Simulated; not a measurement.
MnO: checking an input

System: MnO, an experimental structure (space group Fm-3m); the cell holds 2 atoms. Source: COD entry 1514099; the sample's temperature and pressure aren't taken into account, and it need not be the stable phase.

These are results of DFT, LDA+U, PAW, plane waves, scalar-relativistic in a development build ahead of 0.2.0, not measurements.

```yaml
crystal:
  lattice:
    - [0.0, 2.223, 2.223]
    - [2.223, 0.0, 2.223]
    - [2.223, 2.223, 0.0]
  atoms:
    - { symbol: Mn, position: [0.0, 0.0, 0.0], spin: 4.5 }
    - { symbol: O, position: [0.5, 0.5, 0.5] }
magnetization:
  spin_polarized: true
hamiltonian:
  xc: lda
  pseudopotentials: { kind: paw }
  hubbard: { sites: [{ species: Mn, l: d, u_eff: 6.2 }] }
basis:
  ecutwfc: 420
kpoints:
  mp_grid: { grid: [9, 9, 9] }
scf:
  occupations: { method: fermi_dirac, width: 0.05 }
  lower_state_search: "off"
  algorithm: density_mixing
  max_iter: 70
  mixing: { algorithm: anderson, ndim: 8, beta: 1.5 }
output:
  forces: true
  stress: true
```

A semilocal functional without U tends to delocalise d and f electrons, and can give a metal where the real compound is an insulator. Gaps of semilocal functionals run low against measured ones. With one magnetic atom in the cell its copies can only be parallel; orders in a larger cell may lie lower. Only one magnetic start was run, with no search, so the state need not be the lowest.

The run was started with:
```sh
dft run input.yaml --threads 2 --pin off --max-ram 5120MiB --backend cpu --events-out ev --progress --plain --runs-dir out
```

Machine: 2 threads of Arm Neoverse V1, on a shared host.

Does the program run this input?

No, it refuses it: invalid value for `scf.mixing.beta`: must be finite and in (0, 1]; got 1.5

What has to change?

The setting at fault is “Anderson, β 1.5, history 8”: with the default settings (MSR1 mixing, preconditioner none) the same cell converges in 9 iterations, spin-polarised, site moments Mn1 4.29 μB, total 5.00 μB per cell, a gap of 0.54 eV on the k-mesh. Changes that cure it: β lowered to 0.375 (11 iterations).
